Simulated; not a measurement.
PdRh: the effect of functional

The system is PdRh.

```
CELL_PARAMETERS angstrom
1.37921 0.79629 4.49525
-1.37921 0.79629 4.49525
0.00000 -1.59258 4.49525
ATOMIC_POSITIONS crystal
Pd 0.00000 0.00000 0.00000
Rh 0.50000 0.50000 0.50000
```

The cell comes from a database or a generator and needn't be the stable form of this composition.

Alike in all runs:

| Quantity | Value |
| --- | --- |
| Program | unnamed code |
| Task | band structure |
| Potentials or basis | all-electron LAPW, scalar-relativistic |
| Cutoff | 265 eV (chosen from the basis error) |
| Basis error allowed | 0.001 eV/atom |
| k mesh | 11 × 11 × 11 |
| Occupations | fermi-dirac, width 0.05 eV |
| Spin | no spin polarisation |

Problem. One run gave: pressure -11.7 GPa. Which functional did it use?
A. PBE
B. PBEsol
C. LDA

Solution. B.

```csv
functional,pressure (GPa)
PBE,-2.1
LDA,-17.3
PBEsol,-11.7
```

Cost: 3 timed runs behind this (inputs of 2 atoms) needed 1.9 to 2 min of wall time each, on one thread of Intel Xeon at 2.5 GHz (Skylake/Cascade Lake). The hosts were shared with other jobs. The program was a development build.
